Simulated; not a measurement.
LaSb: the effect of functional

Crystal: LaSb.

```
La Sb
1.0
     0.00000    3.20114    3.20114
     3.20114    0.00000    3.20114
     3.20114    3.20114    0.00000
La Sb
1 1
Direct
  0.00000 0.00000 0.00000
  0.50000 0.50000 0.50000
```

The cell isn't the ideal one: volume scaled by 0.96.

Alike in all runs:

| Property | Result |
| --- | --- |
| Program | unnamed code |
| Task | single point |
| Potentials or basis | all-electron LAPW, scalar-relativistic |
| Basis error allowed | 0.001 eV/atom |
| k mesh | 7 × 7 × 7 |
| Occupations | fermi-dirac, width 0.05 eV |
| Spin | no spin polarisation |

```tsv
functional	cutoff	pressure (GPa)
LDA	167 eV (chosen from the basis error)	?
PBEsol	168 eV (chosen from the basis error)	1.5
r2SCAN	168 eV (chosen from the basis error)	4.8
```

Q: What does the run with functional LDA give?

A: Pressure 0.0 GPa.

Wall times with 2 atoms in the input: PBEsol single point, 8.8 s; LDA single point, 9.3 s; r2SCAN single point, 13 s. They ran on 2 threads of AMD EPYC 7571. This isn't a like-for-like benchmark. The hosts were shared, so the times are rough. The program was a development build.
